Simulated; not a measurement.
Geometry optimisation: input, command and trajectory.

```yaml
crystal:
  lattice:
    - [3.7, 0.0, 0.0]
    - [0.0, 3.7, 0.0]
    - [0.0, 0.0, 10.67]
  atoms:
    - { symbol: Zn, position: [0.0, 0.0, 0.0] }
    - { symbol: Zn, position: [0.5, 0.5, 0.5] }
    - { symbol: Cl, position: [0.0, 0.5, 0.125] }
    - { symbol: Cl, position: [0.0, 0.5, 0.625] }
    - { symbol: Cl, position: [0.5, 0.0, 0.375] }
    - { symbol: Cl, position: [0.5, 0.0, 0.875] }
basis:
  ecutwfc: 500
kpoints:
  mp_grid: { grid: [6, 6, 2] }
hamiltonian:
  xc: r2scan
scf:
  occupations: { method: gaussian, width: 0.02 }
output:
  forces: true
  stress: true
  eigenvalues: true
relax:
  adjacent_minimum: "off"
  f_tol: 0.005
  max_steps: 80
  cell: { stress_tol: 0.05 }
```

```bash
dft run input.yaml --threads 1 --pin off --max-ram 2560MiB --backend cpu --events-out ev --progress --plain --runs-dir out
```

Method: DFT r2SCAN, scalar-relativistic, plane waves, PAW.

Of 6 frames 6 are shown, positions in Å and forces in eV/Å; the SCF threshold varies from step to step. Steps run on the plane waves of an earlier cell, with a Pulay correction in the pressure. The basis is chosen afresh for the last frame, the zero of the energies, and at times for earlier ones too; energy and pressure step there, also at an unchanged geometry.

```xyz
6
Lattice="3.7000 0.0000 0.0000 0.0000 3.7000 0.0000 0.0000 0.0000 10.6700" Properties=species:S:1:pos:R:3:forces:R:3 pbc="T T T" step=1 free_energy_over_end_meV_per_atom=0.96 pressure_GPa=0.11
Zn    0.0000    0.0000    0.0000    0.0000    0.0000    0.0000
Zn    1.8500    1.8500    5.3350    0.0000    0.0000    0.0000
Cl    0.0000    1.8500    1.3337    0.0000    0.0000   -0.0127
Cl    0.0000    1.8500    6.6688    0.0000    0.0000   -0.0127
Cl    1.8500    0.0000    4.0012    0.0000    0.0000    0.0127
Cl    1.8500    0.0000    9.3362    0.0000    0.0000    0.0127
6
Lattice="3.7023 0.0000 0.0000 0.0000 3.7023 0.0000 0.0000 0.0000 10.8052" Properties=species:S:1:pos:R:3:forces:R:3 pbc="T T T" step=2 free_energy_over_end_meV_per_atom=0.48 pressure_GPa=0.05
Zn    0.0000    0.0000    0.0000    0.0000    0.0000    0.0000
Zn    1.8511    1.8511    5.4026    0.0000    0.0000    0.0000
Cl    0.0000    1.8511    1.3313    0.0000    0.0000    0.0169
Cl    0.0000    1.8511    6.7339    0.0000    0.0000    0.0169
Cl    1.8511    0.0000    4.0712    0.0000    0.0000   -0.0169
Cl    1.8511    0.0000    9.4738    0.0000    0.0000   -0.0169
6
Lattice="3.6955 0.0000 0.0000 0.0000 3.6955 0.0000 0.0000 0.0000 10.9344" Properties=species:S:1:pos:R:3:forces:R:3 pbc="T T T" step=3 free_energy_over_end_meV_per_atom=0.23 pressure_GPa=0.02
Zn    0.0000    0.0000    0.0000    0.0000    0.0000    0.0000
Zn    1.8478    1.8478    5.4672    0.0000    0.0000    0.0000
Cl    0.0000    1.8478    1.3358    0.0000    0.0000    0.0194
Cl    0.0000    1.8478    6.8030    0.0000    0.0000    0.0194
Cl    1.8478    0.0000    4.1314    0.0000    0.0000   -0.0194
Cl    1.8478    0.0000    9.5986    0.0000    0.0000   -0.0194
6
Lattice="3.6867 0.0000 0.0000 0.0000 3.6867 0.0000 0.0000 0.0000 11.0300" Properties=species:S:1:pos:R:3:forces:R:3 pbc="T T T" step=4 free_energy_over_end_meV_per_atom=0.20 pressure_GPa=-0.20
Zn    0.0000    0.0000    0.0000    0.0000    0.0000    0.0000
Zn    1.8434    1.8434    5.5150    0.0000    0.0000    0.0000
Cl    0.0000    1.8434    1.3486    0.0000    0.0000   -0.0404
Cl    0.0000    1.8434    6.8636    0.0000    0.0000   -0.0404
Cl    1.8434    0.0000    4.1664    0.0000    0.0000    0.0404
Cl    1.8434    0.0000    9.6814    0.0000    0.0000    0.0404
6
Lattice="3.6844 0.0000 0.0000 0.0000 3.6844 0.0000 0.0000 0.0000 11.0373" Properties=species:S:1:pos:R:3:forces:R:3 pbc="T T T" step=5 free_energy_over_end_meV_per_atom=0.12 pressure_GPa=-0.02
Zn    0.0000    0.0000    0.0000    0.0000    0.0000    0.0000
Zn    1.8422    1.8422    5.5186    0.0000    0.0000    0.0000
Cl    0.0000    1.8422    1.3447    0.0000    0.0000   -0.0017
Cl    0.0000    1.8422    6.8634    0.0000    0.0000   -0.0017
Cl    1.8422    0.0000    4.1739    0.0000    0.0000    0.0017
Cl    1.8422    0.0000    9.6926    0.0000    0.0000    0.0017
6
Lattice="3.6844 0.0000 0.0000 0.0000 3.6844 0.0000 0.0000 0.0000 11.0373" Properties=species:S:1:pos:R:3:forces:R:3 pbc="T T T" step=6 free_energy_over_end_meV_per_atom=0.00 pressure_GPa=-0.02
Zn    0.0000    0.0000    0.0000    0.0000    0.0000    0.0000
Zn    1.8422    1.8422    5.5186    0.0000    0.0000    0.0000
Cl    0.0000    1.8422    1.3447    0.0000    0.0000   -0.0017
Cl    0.0000    1.8422    6.8634    0.0000    0.0000   -0.0017
Cl    1.8422    0.0000    4.1739    0.0000    0.0000    0.0017
Cl    1.8422    0.0000    9.6926    0.0000    0.0000    0.0017
```

The run took 92 s on 1 thread of Arm Neoverse V1 (shared host), peak memory 0.67 GiB.

The cell holds layers, and r2SCAN describes their binding at middle range but leaves out its long-range dispersion part.